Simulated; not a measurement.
**An inverse problem**

Cell vectors (Å):

```
 3.3204  0.0000  0.0000
-1.6602  2.8755  0.0000
 0.0000  0.0000 13.6368
```

```json
{"atom": "X", "a": "0.3333", "b": "0.6667", "c": "0.2500"}
{"atom": "X", "a": "0.6667", "b": "0.3333", "c": "0.7500"}
{"atom": "Se", "a": "0.3333", "b": "0.6667", "c": "0.6287"}
{"atom": "Se", "a": "0.6667", "b": "0.3333", "c": "0.1287"}
{"atom": "Se", "a": "0.3333", "b": "0.6667", "c": "0.8713"}
{"atom": "Se", "a": "0.6667", "b": "0.3333", "c": "0.3713"}
```

All numbers below come from r²SCAN, all-electron LAPW, scalar-relativistic. k mesh 8×8×2, strains of ±0.003, fixed occupations.

Elastic constants of a crystal by Kohn-Sham DFT: slopes of the stress over finite engineering strains of the given cell, Voigt indices, Cartesian axes as in the cell vectors.

```tsv
index	elastic (GPa)
11	172.2
12	42.8
13	5.1
33	20.8
44	7.8
```

Q: All X atoms are one element. Which one was computed?

A: Mo; the crystal is MoSe$_{2}$ (P6_3/mmc).

Known limits: no dispersion correction, so the spacing and stiffness between layers or molecules are poor.

Run time: the r2SCAN elastic-constant run behind this (6 atoms in its input) took 15 min on 2 threads of Intel Xeon 6975P-C (Granite Rapids), with a peak memory of 1.4 GiB. The host was shared, and the program was a development build.
